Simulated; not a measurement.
# Cu: the effect of target pressure

Crystal: Cu.

```xyz
1
Lattice="-0.0044 1.7884 1.8385 1.8229 -0.0175 1.8516 1.7828 1.7614 0.0226" Properties=species:S:1:pos:R:3 pbc="T T T"
Cu    0.0000    0.0000    0.0000
```

The cell isn't the ideal one: cell sheared at random, sigma 0.01, atoms nudged by 0.01 Å.

Alike in all runs:

| Item | Value |
| --- | --- |
| Program | unnamed code |
| Task | relaxation of cell and atoms |
| Functional | PBEsol |
| Potentials or basis | built-in PAW |
| Cutoff | 420 eV (not typed: the program's choice for these potentials) |
| k mesh | 13 × 12 × 13 |
| Occupations | fermi-dirac, width 0.05 eV |
| Spin | no spin polarisation |

Each run relaxes the cell or the atoms first.

```tsv
target pressure	relaxed volume (Å³/atom)
0 GPa	11.31
2 GPa	?
5 GPa	11.00
10 GPa	10.74
20 GPa	10.30
30 GPa	9.94
```

Problem. What does the run with target pressure 2 GPa give?

Solution. Relaxed volume 11.18 Å³/atom.

Worked out: In Murnaghan's law V^(-B') rises as a straight line in P. The other rows fit best with B' = 4.6, V0 = 11.31 Å³/atom and B0 = 170 GPa, which gives 11.18 Å³/atom at 2 GPa, against the run's 11.18.

Caveats: the plane-wave basis is chosen anew once the cell has moved, so the energies of steps on either side of that aren't comparable; the PAW data sets come from PBE, with cores solved anew for the run's functional, which leaves a small shift of forces and pressure; the volume moved by over 15 % (some runs).

Runs at the PBE level aren't shown here.

Cost: 6 timed runs behind this (PBEsol cell relaxation) needed 34 to 38 s of wall time each (median 35 s), on 2 threads of Arm Neoverse V2. Launch command: `dft run input.yaml --threads 2 --pin off --max-ram 5632MiB --backend cpu --events-out ev --progress --plain --runs-dir out`. The hosts were shared, and the program was a development build.
